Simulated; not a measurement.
**Ga2O3: Sc on a Ga site**

Computed with a plane-wave PAW code (scalar-relativistic, PAW set soft_2): PBE, no spin polarisation, 420 eV cutoff, k-mesh 2×2×2 shifted by half a step.

The relaxed host crystal (Kohn–Sham gap 2.01 eV):

```
Ga O
1.0
     6.22706   -1.54163    0.00623
     6.22706    1.54163    0.00623
    -1.39797    0.00000    5.70892
Ga O
4 6
Direct
  0.34150 0.34150 0.68582
  0.65850 0.65850 0.31418
  0.91007 0.91007 0.20527
  0.08993 0.08993 0.79473
  0.50397 0.50397 0.74331
  0.49603 0.49603 0.25669
  0.82630 0.82630 0.43566
  0.17370 0.17370 0.56434
  0.16351 0.16351 0.10920
  0.83649 0.83649 0.89080
```

Supercell of 40 atoms, rows of the matrix [[0,-1,-1],[-2,1,0],[-2,2,-1]] times the cell vectors; Sc on a Ga site at (0.341, 0.341, 0.686) in fractions of the cell above. Atoms are relaxed at the host's cell.

Distances from the Sc atom (Å), by shell of the perfect crystal:

| shell | perfect crystal | relaxed, charge 0 |
| --- | --- | --- |
| 3 O | 1.97 | 2.04 |
| 1 O | 2.04 | 2.14 |
| 2 O | 2.11 | 2.19 |
| 2 Ga | 3.08 | 3.11 |

```tsv
charge	gap of the cell on the mesh (eV)	carriers
0	3.16	none in the bands
```

On this mesh the host's own supercell has a gap of 2.96 eV.

Formation energy of the neutral defect: -4.09 eV, taking atoms from and to the elements' standard states (no corrections for gases), so it belongs to those chemical potentials alone.

A negative value doesn't mean that the atoms enter by themselves: with the elements as reservoirs, compounds of them would form first.

Relaxed cell at charge 0:

```
Ga2O3 Sc_Ga charge 0
1.0
    -4.8291   -1.5416   -5.7152
    -6.2271    4.6249   -0.0062
     1.3980    6.1665   -5.7089
Sc Ga O
1 15 24
Direct
  0.6464 0.6676 0.6609
  0.9038 0.4149 0.4112
  0.1522 0.1650 0.1637
  0.3991 0.9167 0.9163
  0.6007 0.0843 0.0872
  0.8487 0.8346 0.8383
  0.1011 0.5843 0.5864
  0.3501 0.3323 0.3369
  0.4641 0.7143 0.3259
  0.7157 0.4652 0.0809
  0.9669 0.2150 0.8300
  0.2093 0.9681 0.5803
  0.7887 0.0375 0.4190
  0.0353 0.7847 0.1704
  0.2800 0.5313 0.9238
  0.5328 0.2796 0.6711
  0.4921 0.4850 0.7597
  0.7490 0.2442 0.5065
  0.0031 0.9910 0.2559
  0.2495 0.7407 0.0056
  0.7497 0.2604 0.9922
  0.9971 0.0090 0.7454
  0.2550 0.7565 0.4958
  0.4984 0.5068 0.2423
  0.4114 0.9358 0.1517
  0.6609 0.6878 0.9083
  0.9203 0.4299 0.6493
  0.1617 0.1846 0.4009
  0.8461 0.8195 0.5962
  0.0884 0.5654 0.3477
  0.3383 0.3130 0.1008
  0.5880 0.0630 0.8493
  0.0694 0.5990 0.8196
  0.3230 0.3502 0.5659
  0.5753 0.0987 0.3188
  0.8233 0.8524 0.0684
  0.1777 0.1515 0.9328
  0.4174 0.9122 0.6835
  0.6807 0.6495 0.4202
  0.9294 0.3986 0.1809
```

Caveats: semilocal functionals make gaps too small, which shifts levels too; small supercell, so energies and levels can be off by tenths of an eV; only one start was made, so other minima are possible.

Scandium replaces gallium as an isovalent cation: the neutral cell has no carriers in the bands, as expected for Sc³⁺ with an empty 3d shell in place of Ga³⁺. All the listed Sc–O distances lengthen, the shortest from 1.97 to 2.04 Å, because Sc³⁺ is the larger ion. The nearest Ga atoms move out much less, so the misfit is taken up mainly by the oxygen shell.

The strongly negative formation energy largely reflects the greater oxygen affinity of electropositive scandium, and is not a measure of its solubility in the oxide.

The gap of 3.16 eV should be compared with the host supercell's 2.96 eV, not with 2.01 eV, since the shifted mesh misses the zone centre, where the dispersive Ga 4s conduction band has its minimum. The modest widening that remains probably comes from diluting the Ga 4s network while the Sc 3d states lie higher, though it doesn't establish the shift of the true band edge. Whether Sc prefers this site to the tetrahedral one remains open.

Cost: 4 of the runs behind this (inputs of 10 to 40 atoms) took 9.2 to 50 s of wall time each, on 8 threads of Arm Neoverse V1. For example: PBE single point (40 atoms), 9.2 s; PBE cell relaxation (10 atoms), 39 s; PBE relaxation (40 atoms), 50 s. Launch command: `dft run input.yaml --threads 8 --pin off --max-ram 16384MiB --backend cpu --events-out ev --progress --plain --runs-dir out`. Each time covers all that its run computed. The machines were shared, and the program was a development build.
